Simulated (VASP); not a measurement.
## CoO: relaxation of cell and atoms with PBE

The system is CoO.

```
Co O
1.0
     0.00000    2.13150    2.13150
     2.13150    0.00000    2.13150
     2.13150    2.13150    0.00000
Co O
1 1
Cartesian
  0.0000 0.0000 0.0000
  2.1315 2.1315 2.1315
```

```yaml
Program: VASP 6.6.1
Task: relaxation of cell and atoms
Functional: PBE
Potentials_or_basis: VASP PAW PBE potentials, release 64 (Co, O)
Cutoff: 520 eV
k_mesh: 12 × 12 × 12
Occupations: gaussian, width 0.02 eV
Spin: no spin polarisation
Further_INCAR_settings: ALGO = Normal; EDIFF = 1e-07; IBRION = 2; EDIFFG = -0.002; NSW = 80; ISIF = 3
```

```
Relaxed volume                         : 8.61 Å³/atom
Relaxed cell                           : a = 2.899 Å, b = 2.899 Å, c = 2.899 Å, α = 60.00°, β = 60.00°, γ = 60.00°
Space group after relaxing (to 0.05 Å) : Fm-3m (No. 225)
Energy gained by relaxing              : 74.1 meV/atom
Ionic steps                            : 6
Pressure after relaxing                : 0.0 GPa
Band gap on the k mesh                 : none (metal or under the smearing width)
```

Step by step:
| step | energy change (eV) | largest force (eV/Å) | pressure (GPa) | volume (Å³) |
| --- | --- | --- | --- | --- |
| 1 | 0.0000 | 0.0000 | -19.95 | 19.37 |
| 2 | -0.0979 | 0.0000 | 16.34 | 16.18 |
| 3 | -0.1483 | 0.0000 | -0.14 | 17.24 |
| 4 | -0.1482 | 0.0000 | 0.41 | 17.20 |
| 5 | -0.1483 | 0.0000 | -0.28 | 17.25 |
| 6 | -0.1483 | 0.0000 | 0.01 | 17.23 |

Final structure:
```yaml
crystal:
  lattice:
    - [0.00000, 2.04994, 2.04994]
    - [2.04994, 0.00000, 2.04994]
    - [2.04994, 2.04994, 0.00000]
  atoms:
    - { symbol: Co, position: [0.00000, 0.00000, 0.00000] }
    - { symbol: O, position: [0.50000, 0.50000, 0.50000] }
```

Levels at points of the mesh, in eV from the Fermi level:
```tsv
k point	band 4	band 5	band 6	band 7	band 8	band 9	band 10	band 11
(0.00, 0.00, 0.00)	-3.81	-1.71	-1.71	-1.71	-1.24	-1.24	1.94	17.39
(0.50, 0.00, 0.00)	-6.17	-0.62	-0.62	-0.27	1.82	1.82	5.59	10.73
(0.50, 0.50, 0.00)	-5.10	-3.00	-0.73	-0.27	-0.27	-0.05	7.32	10.64
```

Wall time 44 s on 1 thread of Intel(R) Xeon(R) Platinum 8488C (Sapphire Rapids), on a shared host, peak memory 0.16 GiB.

Caveat: the volume moved by -11 % from the deposited cell, more than functionals usually miss; an odd number of electrons without spin polarisation forces a metal; a magnetic or distorted state may lie lower; the run has no spin polarisation; semilocal functionals often make such compounds metallic where correlation or magnetic order opens a gap, which also shifts bond lengths. With open d or f shells a metallic result of PBE can be an artefact of self-interaction; +U or a hybrid may open a gap.
